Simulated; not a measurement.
Crystal: TiNi.

```xyz
2
Lattice="2.9881 0.0000 0.0000 0.0000 2.9881 0.0000 0.0000 0.0000 2.9881" Properties=species:S:1:pos:R:3 pbc="T T T"
Ni    0.0000    0.0000    0.0000
Ti    1.4940    1.4940    1.4940
```

The cell comes from a database or a generator and needn't be the stable form of this composition.

Base run:

```yaml
Program: an electronic-structure code
Functional: PBEsol
Potentials_or_basis: built-in PAW
Cutoff: "420 eV (not typed: the program's choice for these potentials)"
k_mesh: 8 × 8 × 8
Occupations: fermi-dirac, width 0.05 eV
Spin: collinear spin, ferromagnetic start
Starting_moments: "[0.75, 0.75] μB"
Fixed_moment: 1.5 μB
```

Its results: pressure -0.9 GPa; site moments Ni +0.57; Ti +0.66 μB.

Problem. After a change of settings the same cell gave: pressure -2.7 GPa; site moments Ni +0.18; Ti +0.23 μB. Which change was it?
A. fixed moment from 1.5 μB to 2 μB; moments at the start from [0.75, 0.75] to [1.0, 1.0]
B. fixed moment from 1.5 μB to 4 μB; moments at the start from [0.75, 0.75] to [2.0, 2.0]
C. fixed moment from 1.5 μB to 3 μB; moments at the start from [0.75, 0.75] to [1.5, 1.5]
D. fixed moment from 1.5 μB to 0.5 μB; moments at the start from [0.75, 0.75] to [0.25, 0.25]

Solution. D.

Caveats: the total moment is fixed, so each spin has its own Fermi level; the PAW data sets come from PBE, with cores solved anew for the run's functional, which leaves a small shift of forces and pressure; the thresholds are loose for stress.

Run times: 7 timed runs behind this (PBEsol single point; inputs of 2 atoms) took 1.2 to 1.6 s of wall time each (median 1.3 s), on 2 threads of Intel Xeon Platinum 8488C (Sapphire Rapids). Launch command: `dft run input.yaml --threads 2 --pin off --max-ram 5632MiB --backend cpu --events-out ev --progress --plain --runs-dir out`. The hosts were shared, so the times are rough. The program was a development build.
